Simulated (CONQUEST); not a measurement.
Set up this calculation in CONQUEST 1.3, as the native input.

| Quantity | Value |
| --- | --- |
| Task | single point |
| Functional | PBE |
| Potentials or basis | PseudoDojo NC PBE, DZP, grid cutoff 120 Ha |
| k mesh | 8 × 5 × 3 |
| Occupations | fermi-dirac, width 0.05 eV |
| Spin | no spin polarisation |
| Solver | diagonalisation |
| SCF tolerance | 1e-06 |

Crystal: Ta2CS2.

```xyz
10
Lattice="3.2868 0.0000 0.0000 0.0000 5.6928 0.0000 0.0000 0.0000 8.8237" Properties=species:S:1:pos:R:3 pbc="T T T"
Ta    1.6293    0.9594    7.6558
Ta    3.2727    3.8058    7.6558
Ta    0.0008    1.8842    1.1329
Ta    1.6442    4.7306    1.1329
S     1.6290    4.7805    6.0421
S     3.2724    1.9341    6.0421
S     1.6065    0.9297    2.7994
S     3.2499    3.7761    2.7994
C     1.6083    2.7925    0.0459
C     3.2517    5.6389    0.0459
```

The cell comes from a database or a generator and needn't be the stable form of this composition.

The cell isn't the ideal one: atoms moved at random, drawn with an rms of 0.05 Å.

The input as run:

Conquest_input

```
IO.Title Ta2CS2
IO.Coordinates coords.dat
IO.FractionalAtomicCoords T
IO.Iprint 2
IO.Iprint_init 1
General.NumberOfSpecies 3
General.PseudopotentialType hamann
AtomMove.TypeOfRun static
AtomMove.FullStress T
Grid.GridCutoff 120
DM.SolutionMethod diagon
Diag.MPMesh T
Diag.GammaCentred T
Diag.MPMeshX 8
Diag.MPMeshY 5
Diag.MPMeshZ 3
Diag.kT 0.00183747
minE.SCTolerance 1e-6
SC.MaxIters 100
IO.AtomChargeOutput T
%block ChemicalSpeciesLabel
1 180.950 Ta
2 32.070 S
3 12.010 C
%endblock
```

coords.dat

```
    6.2110847752     0.0000000000     0.0000000000
    0.0000000000    10.7579144032     0.0000000000
    0.0000000000     0.0000000000    16.6743662958
10
  0.4957295000   0.1685305000   0.8676380000 1 T T T
  0.9957295000   0.6685305000   0.8676380000 1 T T T
  0.0002530000   0.3309700000   0.1283960000 1 T T T
  0.5002530000   0.8309700000   0.1283960000 1 T T T
  0.4956255000   0.8397345000   0.6847640000 2 T T T
  0.9956255000   0.3397345000   0.6847640000 2 T T T
  0.4887830000   0.1633090000   0.3172600000 2 T T T
  0.9887830000   0.6633090000   0.3172600000 2 T T T
  0.4893225000   0.4905315000   0.0052040000 3 T T T
  0.9893225000   0.9905315000   0.0052040000 3 T T T
```

Potentials or basis: PseudoDojo NC PBE, DZP, grid cutoff 120 Ha.

Run with:

```console
$ OMP_NUM_THREADS=1 Conquest
```

It gave:

```yaml
Pressure: 3.6 GPa
Largest_force: 1.877 eV/Å
Band_gap_on_the_k_mesh: none (metal or under the smearing width)
Mulliken_charges: Ta +0.98, +1.03; S -0.29, -0.25; C -1.47 e
```

Caveat: Mulliken charges move with the basis; the box holds several primitive cells, so bands are folded and the points are those of the box's own zone; the basis of atomic orbitals isn't converged, which shifts pressures, moduli and gaps.

Run time: 3.2 min on 1 thread of Intel(R) Xeon(R) Platinum 8488C (Sapphire Rapids) (shared host), peak memory 1.7 GiB.
